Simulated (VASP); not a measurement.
BaSi2:

```
Ba Si
1.0
     4.06203    0.00000    0.00000
    -2.03101    3.51782    0.00000
     0.00000    0.00000    5.40911
Ba Si
1 2
Direct
  0.00000 0.00000 0.00000
  0.33333 0.66667 0.43576
  0.66667 0.33333 0.56424
```

The cell is a database's computed one.

- Program: VASP 6.6.1
- Task: single point
- Functional: PBE
- Potentials or basis: VASP PAW PBE potentials, release 64 (Ba_sv, Si)
- Cutoff: 520 eV
- k mesh: 8 × 8 × 5
- Occupations: fermi-dirac, width 0.05 eV
- Spin: no spin polarisation

On this cell: pressure 0.2 GPa; largest force 0.035 eV/Å; band gap on the k mesh none (metal or under the smearing width).

The same run follows on a disturbed copy (atoms moved at random, drawn with an rms of 0.05 Å):

```
CELL_PARAMETERS angstrom
4.06203 0.00000 0.00000
-2.03101 3.51782 0.00000
0.00000 0.00000 5.40911
ATOMIC_POSITIONS crystal
Ba 0.00878 0.01270 0.00592
Si 0.34138 0.66649 0.44006
Si 0.66067 0.32542 0.55807
```

Problem. What changes?

Solution. The energy (extrapolated to zero smearing) moves by +8.1 meV/atom; pressure 0.1 GPa; largest force 0.502 eV/Å; band gap on the k mesh none (metal or under the smearing width).

Forces in eV/Å, atoms in the order of the input:
```
Ba   0.007 -0.142 -0.130
Si  -0.336 -0.144 -0.119
Si   0.329  0.286  0.249
```

Stress tensor (GPa, compression positive):
```
 0.21 -0.34  0.20
-0.34  0.73  0.23
 0.20  0.23 -0.50
```

Timing: of two timed runs behind this (PBE single point; inputs of 3 atoms), the shorter needed 73 s of wall time and the longer 4.2 min, on one MPI rank of Intel Xeon Platinum 8375C (Ice Lake). Launch command: `mpirun -np 1 vasp_std > vasp.out`. The hosts were shared with other jobs, which can slow a run.
